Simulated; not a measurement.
# Choice of functional: SnP

```
CELL_PARAMETERS angstrom
0.00000 2.77934 2.77934
2.77934 0.00000 2.77934
2.77934 2.77934 0.00000
ATOMIC_POSITIONS crystal
Sn 0.50000 0.50000 0.50000
P 0.00000 0.00000 0.00000
```

Atoms are numbered in the order listed.

The cell is the one relaxed in the Materials Project (mp-475), not relaxed further here; entries there can be hypothetical.

Spin–orbit coupling is left out, though it moves levels of the heavy atoms by tenths of an eV or more.

One fixed cell is solved with several functionals by frozen-core PAW, scalar-relativistically. A positive pressure means that the functional wants a larger cell.

The PAW files were made with PBE; their cores are remade for each functional.

The runs use a Γ-centred 10×10×10 k mesh, Fermi–Dirac smearing of 0.05 eV, cutoff 420 eV, no spin polarisation; the PAW files were made with PBE, and the program remakes their frozen cores for this functional.

Cutoffs: PBEsol 420 eV, LDA 420 eV, r²SCAN 500 eV, PBE 420 eV.

Q: One of the runs gave P (GPa) = 1.49, lowest level at Γ above −25 eV, from the valence-band top or, without a gap, the Fermi level (eV) = -21.73. Which setting was it?
A. PBE
B. LDA
C. r²SCAN
D. PBEsol

A: A. The full set:
```
setting  P (GPa)  lowest level at Γ above −25 eV, from the valence-band top or, without a gap, the Fermi level (eV)
 PBEsol    -1.80                                                                                             -21.63
    LDA    -3.34                                                                                             -21.57
 r²SCAN    -0.14                                                                                             -22.57
    PBE     1.49                                                                                             -21.73
```

Time and hardware: 4 timed runs behind this (inputs of 2 atoms) took 4.2 to 15 s of wall time each, on one thread of AMD EPYC 7R43 (Zen 3) or Arm Neoverse V1. Launch command: `dft run input.yaml --threads 1 --pin off --max-ram 2048MiB --backend cpu --events-out ev --progress --plain --runs-dir out`. The hosts were shared, and the program was a development build.
